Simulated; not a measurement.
# Bi (I4/mcm): notebook

Runs on Bi. Level: LDA. Tasks: single point, equation of state.

All numbers are computed with an electronic-structure code; they aren't measurements. Logs are shortened: lines on timing, memory, paths and dates and some standing lists are left out, and cuts for length are marked.

## (1) The structure

The structure is tetragonal, space group I4/mcm (No. 140). The conventional cell has a = 8.899 Å, b = 8.899 Å, c = 4.131 Å, α = 90.00°, β = 90.00°, γ = 90.00°. Bi (site symmetry m2m) is surrounded by 7 Bi at 3.31 to 3.67 Å.

This isn't the form of Bi at room conditions, which is rhombohedral.

## (2) Single point, LDA, 38.45 Å³/atom (volume scaled by 0.94)

File input.yaml:

```yaml
crystal:
  lattice:
    - [-4.3589113281, 4.3589113281, 2.0234644129]
    - [4.3589113281, -4.3589113281, 2.0234644129]
    - [4.3589113281, 4.3589113281, -2.0234644129]
  atoms:
    - { symbol: Bi, position: [0.1456555, 0.3543445, 0.5] }
    - { symbol: Bi, position: [0.8543445, 0.6456555, 0.5] }
    - { symbol: Bi, position: [0.6456555, 0.1456555, 0.791311] }
    - { symbol: Bi, position: [0.3543445, 0.8543445, 0.208689] }
hamiltonian:
  xc: lda
  pseudopotentials: { kind: paw }
kpoints:
  mp_grid: { grid: [7, 7, 7] }
scf:
  occupations: { method: fermi_dirac, width: 0.05 }
output:
  forces: true
  stress: true
  eigenvalues: true
  write_density: true
  write_potential: true
  elf: true
  volumetric_format: npy
```

Potentials or basis: built-in PAW.

On the command line:

```console
$ dft run input.yaml --threads 2 --pin off --max-ram 5632MiB --backend cpu --events-out ev --progress --plain --runs-dir out
```

Log:

```text
Warning: RAYON_NUM_THREADS=2 ignored (pool sized by the plan → 2); use --threads N
Engine: dft, x86_64-unknown-linux-gnu
Pseudopotentials: kind: paw
Pseudopotential: Bi, paw, valence charge 15, recommended cutoff 420 eV (normal), Bi.paw
Functional definition: SPW92
  exchange = slater_x
  correlation = pw_c
Crystal: 4 atoms, lattice volume = 153.784 Å³
Basis set: ecut = 420 eV, 3003 PW (Γ)
Bands: 36, of which v1, the nominal top of the filled ones, is band 30 counted from 1 (29 counted from 0)
Symmetry: 16 space group operations
Space group: I4/mcm (ITA 140), of the structure as read, at distance tolerance 5.4e-5 Å
k-points: 40 of 343
Non-local potential: Bi, projectors of the file, l = 0: 2, l = 1: 2, l = 2: 2, l = 3: 2
PAW form: soft (Blöchl's): semilocal exchange-correlation on the pseudo side does not see the compensation charge
PAW frozen core: Bi, regenerated for the run's functional, and the local potential with it (the file was generated under x = pbe(κ = 0.804, μ = 0.2195149727645171), c = pbe(β = 0.06672455060314922))
PAW one-centre angular grid: Bi, 590 points (default); XC on 64 Gauss nodes
Initial density: superposition of atomic densities (neutral atoms: chi_scale 0, normalization atom), corrected by the library's trained network
Initial wavefunctions: pseudopotential atomic-orbital guess
Functional: x = slater, c = lda
SCF iter   1: F=—  HF=-48342.523726 eV  |F-HF|=—  |Δ(HF+E_count)|=         —  Δρ=3.47e-3  dr2=9.41e-3  ethr=1.77e-3  ⟨swp⟩=7.0  Hψ=5904  notcnv=0
preconditioner: auto → LDOS  [metal: Δε(μ)=0.037 eV  Ē_g=19.291 eV  σ=0.050 eV  W_gap=0.18  n_scr=44 (ndim 8)  ℏωp=23.2 eV  f_vac=0.140  D(μ)=3.43/eV (n_scr^D=16)  β→1.0]
SCF iter   2: F=—  HF=-48342.524940 eV  |F-HF|=—  |Δ(HF+E_count)|=   1.21e-3  Δρ=1.13e-3  dr2=1.68e-3  ethr=1.57e-5  ⟨swp⟩=2.4  Hψ=3011  notcnv=0  defer=2
SCF iter   3: F=—  HF=-48342.524182 eV  |F-HF|=—  |Δ(HF+E_count)|=   7.58e-4  Δρ=4.06e-4  dr2=1.49e-4  ethr=2.80e-6  ⟨swp⟩=2.0  Hψ=2628  notcnv=0  defer=2
SCF iter   4: F=—  HF=-48342.524148 eV  |F-HF|=—  |Δ(HF+E_count)|=   3.35e-5  Δρ=8.70e-5  dr2=8.21e-6  ethr=2.48e-7  ⟨swp⟩=2.0  Hψ=2432  notcnv=0  defer=2
SCF iter   5: F=—  HF=-48342.523986 eV  |F-HF|=—  |Δ(HF+E_count)|=   1.62e-4  Δρ=1.99e-5  dr2=9.13e-7  ethr=1.37e-8  ⟨swp⟩=2.0  Hψ=2622  notcnv=0  defer=2
SCF iter   6: F=-48342.523986 eV  HF=-48342.523986 eV  |F-HF|=8.09e-9  |Δ(HF+E_count)|=   2.93e-7  Δρ=3.97e-6  dr2=2.75e-8  ethr=1.67e-10  ⟨swp⟩=11.0  Hψ=12000  notcnv=0
SCF 1 converged in 6 iterations: F = -48342.523986 eV  dr2 = 2.75e-8
SCF converged after 6 iterations
Free energy (F): -48342.523986 eV
Harris-Foulkes:  -48342.523986 eV  (|F-HF|=8.09e-9)
Internal energy: -48342.496276 eV  (E = F + TS)
E sigma→0 (E₀):  -48342.510131 eV
Entropy (-TS):   -0.027710 eV (-6.928 meV/atom)
Fermi energy:    8.350865 eV
--- Per-component energies (eV) ---
  E_band       = -523.304866
  E_kinetic    = 1214.497592
  E_local      = -7306.706725  (includes V_loc(G=0)·N_el)
  E_nonlocal   = 2253.746768
  E_hartree    = 2525.078710
  E_xc         = -602.746468
  E_vxc        = -579.486499  (∫ρ·V_xc dr)
  E_paw        = -41410.787121  (= ΣΔE_a)
  E_vpaw       = -1155.500497  (= ΣTr[D̂ρ^β])
  E_aug_tail   = -0.002084  (compensation charges beyond the density's cutoff)
  E_ewald      = -5015.557409
  E_core_change = -0.019539  (= ΣΔE_core)
  E_smearing   = -0.027710  (= −TS)
  E_closure    = -0.000000  (closes the sum)
  Σ components = -48342.523986   (vs F -48342.523986, Δ=0.00e0)
--- Forces (eV/Å), atoms counted from 1 ---
  atom   1  Bi    -0.03152677     0.03152677    -0.00000000
  atom   2  Bi     0.03152677    -0.03152677    -0.00000000
  atom   3  Bi     0.03152677     0.03152677    -0.00000000
  atom   4  Bi    -0.03152677    -0.03152677    -0.00000000
  max |Σ_I F_I| component: 2.08e-17 eV/Å
--- Stress (GPa, compression-positive) ---
       -0.532268       0.000000       0.000000
        0.000000      -0.532268       0.000000
        0.000000       0.000000      -0.324337
  P = ⅓ Tr σ = -0.4630 GPa (-4.630 kbar)
--- Band table (eV; the first three rows and the last of 40) ---
  k-point 0: bands = ["-14.5436", "-14.5436", "-14.5130", "-14.4905", "-14.4905", "-14.4890", "-14.4569", "-14.4551", "-14.4125", "-14.3789", "-14.3707", "-14.3707", "-14.3274", "-14.3247", "-14.3247", "-14.3163", "-14.3163", "-14.2774", "-14.2736", "-14.2023", "-5.1235", "-2.0907", "-1.6775", "-1.6775", "3.6859", "6.4688", "7.0613", "7.0613", "7.7225", "7.9706", "8.2927", "8.2927", "11.3726", "11.4414", "11.4414", "12.2271"]
  k-point 1: bands = ["-14.5521", "-14.5450", "-14.5102", "-14.5004", "-14.4882", "-14.4780", "-14.4582", "-14.4491", "-14.4182", "-14.3804", "-14.3675", "-14.3644", "-14.3318", "-14.3295", "-14.3175", "-14.3163", "-14.3130", "-14.2806", "-14.2701", "-14.2067", "-5.0684", "-2.4761", "-1.6710", "-1.3853", "3.8964", "6.0850", "6.9103", "7.3991", "7.5082", "8.0340", "8.2893", "8.7637", "11.0153", "11.4181", "11.9687", "12.3489"]
  k-point 2: bands = ["-14.5677", "-14.5477", "-14.5084", "-14.5045", "-14.4820", "-14.4675", "-14.4603", "-14.4397", "-14.4293", "-14.3842", "-14.3633", "-14.3515", "-14.3389", "-14.3338", "-14.3161", "-14.3110", "-14.2981", "-14.2889", "-14.2637", "-14.2196", "-4.9205", "-2.9955", "-1.6563", "-1.0981", "4.4528", "5.6544", "6.5868", "7.0524", "8.0781", "8.0871", "8.2818", "9.5334", "10.6716", "11.4452", "12.3526", "12.5794"]
  k-point 39: bands = ["-14.6358", "-14.5280", "-14.4868", "-14.4682", "-14.4624", "-14.4579", "-14.4513", "-14.4401", "-14.4306", "-14.3908", "-14.3879", "-14.3833", "-14.3475", "-14.3317", "-14.3109", "-14.3095", "-14.2993", "-14.2551", "-14.2514", "-14.2449", "-4.2423", "-3.3630", "-3.2439", "0.2173", "4.5502", "6.3478", "6.3760", "6.7504", "7.8704", "9.4839", "9.7534", "9.8333", "10.3484", "10.5518", "10.8505", "11.3314"]
```

Wall time 8.3 s (2 threads of AMD EPYC 7R43 (Zen 3), shared host); peak memory 0.54 GiB.

What came out:

* Free energy: -48342.5240 eV
* Pressure: -0.5 GPa
* Largest force: 0.045 eV/Å
* Band gap on the k mesh: none (metal or under the smearing width)

Caveat: spin-orbit coupling is left out, which moves the levels of the heavy elements; the PAW data sets come from PBE, with cores solved anew for the run's functional, which leaves a small shift of forces and pressure.

## (3) Single point, LDA, 39.26 Å³/atom (volume scaled by 0.96)

Edit input.yaml of step 2 so:

```diff
@@ -2,5 +2,5 @@
   lattice:
-    - [-4.3589113281, 4.3589113281, 2.0234644129]
-    - [4.3589113281, -4.3589113281, 2.0234644129]
-    - [4.3589113281, 4.3589113281, -2.0234644129]
+    - [-4.3896088981, 4.3896088981, 2.0377146318]
+    - [4.3896088981, -4.3896088981, 2.0377146318]
+    - [4.3896088981, 4.3896088981, -2.0377146318]
   atoms:
@@ -21,5 +21 @@
   eigenvalues: true
-  write_density: true
-  write_potential: true
-  elf: true
-  volumetric_format: npy
```

Potentials or basis: built-in PAW.

On the command line:

```console
$ dft run input.yaml --threads 2 --pin off --max-ram 5632MiB --backend cpu --events-out ev --progress --plain --runs-dir out
```

Run time: 6.2 s. Hardware: 2 threads of AMD EPYC 7R43 (Zen 3), shared host; peak memory 0.55 GiB.

The run converged. Its results:

| Item | Value |
| --- | --- |
| Free energy | -48342.5055 eV |
| Pressure | -1.3 GPa |
| Largest force | 0.029 eV/Å |
| Band gap on the k mesh | none (metal or under the smearing width) |

Caveat: spin-orbit coupling is left out, which moves the levels of the heavy elements; the PAW data sets come from PBE, with cores solved anew for the run's functional, which leaves a small shift of forces and pressure.

## (4) Single point, LDA, 40.08 Å³/atom (volume scaled by 0.98)

Edit input.yaml of step 3 so:

```diff
@@ -2,5 +2,5 @@
   lattice:
-    - [-4.3896088981, 4.3896088981, 2.0377146318]
-    - [4.3896088981, -4.3896088981, 2.0377146318]
-    - [4.3896088981, 4.3896088981, -2.0377146318]
+    - [-4.4198830196, 4.4198830196, 2.0517682803]
+    - [4.4198830196, -4.4198830196, 2.0517682803]
+    - [4.4198830196, 4.4198830196, -2.0517682803]
   atoms:
```

On the command line:

```console
$ dft run input.yaml --threads 2 --pin off --max-ram 5632MiB --backend cpu --events-out ev --progress --plain --runs-dir out
```

Wall time 5.7 s (2 threads of AMD EPYC 7R43 (Zen 3), shared host); peak memory 0.55 GiB.

It converged, with:

```
Free energy            : -48342.4704 eV
Pressure               : -2.1 GPa
Largest force          : 0.096 eV/Å
Band gap on the k mesh : none (metal or under the smearing width)
```

Caveat: spin-orbit coupling is left out, which moves the levels of the heavy elements; the PAW data sets come from PBE, with cores solved anew for the run's functional, which leaves a small shift of forces and pressure.

## (5) Single point, LDA, 40.90 Å³/atom

Edit input.yaml of step 4 so:

```diff
@@ -2,5 +2,5 @@
   lattice:
-    - [-4.4198830196, 4.4198830196, 2.0517682803]
-    - [4.4198830196, -4.4198830196, 2.0517682803]
-    - [4.4198830196, 4.4198830196, -2.0517682803]
+    - [-4.449748, 4.449748, 2.065632]
+    - [4.449748, -4.449748, 2.065632]
+    - [4.449748, 4.449748, -2.065632]
   atoms:
```

On the command line:

```console
$ dft run input.yaml --threads 2 --pin off --max-ram 5632MiB --backend cpu --events-out ev --progress --plain --runs-dir out
```

It took 5.7 s on 2 threads of AMD EPYC 7R43 (Zen 3), shared host; peak memory 0.55 GiB.

It converged, with:

| Quantity | Value |
| --- | --- |
| Free energy | -48342.4204 eV |
| Pressure | -2.8 GPa |
| Largest force | 0.158 eV/Å |
| Band gap on the k mesh | none (metal or under the smearing width) |

Caveat: spin-orbit coupling is left out, which moves the levels of the heavy elements; the PAW data sets come from PBE, with cores solved anew for the run's functional, which leaves a small shift of forces and pressure.

## (6) Single point, LDA, 41.72 Å³/atom (volume scaled by 1.02)

Edit input.yaml of step 5 so:

```diff
@@ -2,5 +2,5 @@
   lattice:
-    - [-4.449748, 4.449748, 2.065632]
-    - [4.449748, -4.449748, 2.065632]
-    - [4.449748, 4.449748, -2.065632]
+    - [-4.4792173886, 4.4792173886, 2.0793120808]
+    - [4.4792173886, -4.4792173886, 2.0793120808]
+    - [4.4792173886, 4.4792173886, -2.0793120808]
   atoms:
```

Potentials or basis: built-in PAW.

On the command line:

```console
$ dft run input.yaml --threads 2 --pin off --max-ram 5632MiB --backend cpu --events-out ev --progress --plain --runs-dir out
```

It took 7.5 s on 2 threads of AMD EPYC 7R43 (Zen 3), shared host; peak memory 0.52 GiB.

Results (log left out):

| Property | Result |
| --- | --- |
| Free energy | -48342.3572 eV |
| Pressure | -3.4 GPa |
| Largest force | 0.213 eV/Å |
| Band gap on the k mesh | none (metal or under the smearing width) |

Caveat: spin-orbit coupling is left out, which moves the levels of the heavy elements; the PAW data sets come from PBE, with cores solved anew for the run's functional, which leaves a small shift of forces and pressure.

## (7) Single point, LDA, 42.54 Å³/atom (volume scaled by 1.04)

Edit input.yaml of step 6 so:

```diff
@@ -2,5 +2,5 @@
   lattice:
-    - [-4.4792173886, 4.4792173886, 2.0793120808]
-    - [4.4792173886, -4.4792173886, 2.0793120808]
-    - [4.4792173886, 4.4792173886, -2.0793120808]
+    - [-4.5083040308, 4.5083040308, 2.0928144856]
+    - [4.5083040308, -4.5083040308, 2.0928144856]
+    - [4.5083040308, 4.5083040308, -2.0928144856]
   atoms:
```

On the command line:

```console
$ dft run input.yaml --threads 2 --pin off --max-ram 5632MiB --backend cpu --events-out ev --progress --plain --runs-dir out
```

Wall time 6 s (2 threads of AMD EPYC 7R43 (Zen 3), shared host); peak memory 0.56 GiB.

Results (log left out):

```yaml
Free_energy: -48342.2822 eV
Pressure: -3.9 GPa
Largest_force: 0.264 eV/Å
Band_gap_on_the_k_mesh: none (metal or under the smearing width)
```

Caveat: spin-orbit coupling is left out, which moves the levels of the heavy elements; the PAW data sets come from PBE, with cores solved anew for the run's functional, which leaves a small shift of forces and pressure.

## (8) Single point, LDA, 43.35 Å³/atom (volume scaled by 1.06)

Edit input.yaml of step 7 so:

```diff
@@ -2,5 +2,5 @@
   lattice:
-    - [-4.5083040308, 4.5083040308, 2.0928144856]
-    - [4.5083040308, -4.5083040308, 2.0928144856]
-    - [4.5083040308, 4.5083040308, -2.0928144856]
+    - [-4.5370201173, 4.5370201173, 2.1061448736]
+    - [4.5370201173, -4.5370201173, 2.1061448736]
+    - [4.5370201173, 4.5370201173, -2.1061448736]
   atoms:
@@ -21 +21,5 @@
   eigenvalues: true
+  write_density: true
+  write_potential: true
+  elf: true
+  volumetric_format: npy
```

On the command line:

```console
$ dft run input.yaml --threads 2 --pin off --max-ram 5632MiB --backend cpu --events-out ev --progress --plain --runs-dir out
```

Run time: 8.6 s. Hardware: 2 threads of AMD EPYC 7R43 (Zen 3), shared host; peak memory 0.56 GiB.

The run converged. Its results:

| Item | Value |
| --- | --- |
| Free energy | -48342.1968 eV |
| Pressure | -4.4 GPa |
| Largest force | 0.309 eV/Å |
| Band gap on the k mesh | none (metal or under the smearing width) |

Caveat: spin-orbit coupling is left out, which moves the levels of the heavy elements; the PAW data sets come from PBE, with cores solved anew for the run's functional, which leaves a small shift of forces and pressure.

## (9) Equation of state, LDA

Potentials or basis: built-in PAW.

This step only gathers the single runs of the series.

Results:

- Equilibrium volume: 38.04 Å³/atom (rough: see the caveat)
- Bulk modulus at fixed shape and positions: 45 GPa (rough)

Energy against volume, from the lowest point:
```csv
volume (Å³/atom),energy (meV/atom)
38.446,0.00
39.264,4.61
40.082,13.40
40.900,25.90
41.718,41.70
42.536,60.44
43.354,81.79
```

Caveat: the minimum lies near or beyond the end of the volumes run; the cell was scaled at fixed shape and fractional positions, which overstates the stiffness of a crystal with free parameters, most of all of layers and chains; spin-orbit coupling is left out, which moves the levels of the heavy elements.
